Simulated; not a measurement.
# How far is PAW off for ZrCl₂?

```xyz
3
Lattice="1.6910 0.9763 6.4600 -1.6910 0.9763 6.4600 0.0000 -1.9526 6.4600" Properties=species:S:1:pos:R:3 pbc="T T T"
Zr    0.0000    0.0000    0.0000
Cl    0.0000    0.0000   11.2210
Cl    0.0000    0.0000   14.6125
```

Atoms are numbered in the order listed.

The cell is COD entry 1530902, as deposited and not checked against the literature; nothing was relaxed.

All numbers are computed: DFT, PBE, PAW with the program's default frozen-core files, scalar-relativistic; DFT, PBE, all-electron LAPW, scalar-relativistic.

For PAW: a Γ-centred 9×9×9 k mesh, Fermi–Dirac smearing of 0.01 eV, cutoff 420 eV, no spin polarisation. LAPW targets a basis error of 1 meV/atom. The runs share mesh, smearing and spin set-up. Plane-wave (PAW) pressures include the program's estimate of the Pulay term.

Stress and pressure are positive in compression.

Levels count from the top of the valence band.

PAW results:

```
                       quantity     PAW
                 pressure (GPa)    2.82
                stress xx (GPa)    2.57
                stress zz (GPa)    3.30
         force on Zr1, z (eV/Å)  -0.056
         force on Cl2, z (eV/Å)  -0.104
         force on Cl3, z (eV/Å)   0.160
                  band gap (eV)   0.871
highest filled level at S2 (eV)  -0.003
  lowest empty level at S2 (eV)   2.133
 highest filled level at Γ (eV)  -0.710
   lowest empty level at Γ (eV)   1.254
```

What does LAPW (all electrons) give for the same quantities?


| quantity | LAPW |
| --- | --- |
| pressure (GPa) | 2.84 |
| stress xx (GPa) | 2.60 |
| stress zz (GPa) | 3.33 |
| force on Zr1, z (eV/Å) | -0.056 |
| force on Cl2, z (eV/Å) | -0.108 |
| force on Cl3, z (eV/Å) | 0.163 |
| band gap (eV) | 0.871 |
| highest filled level at S2 (eV) | -0.003 |
| lowest empty level at S2 (eV) | 2.133 |
| highest filled level at Γ (eV) | -0.710 |
| lowest empty level at Γ (eV) | 1.253 |

Cost: of two timed runs behind this (inputs of 3 atoms), the shorter took 51 s of wall time and the longer 2.3 min, on one thread (processor not recorded). The program was a development build.
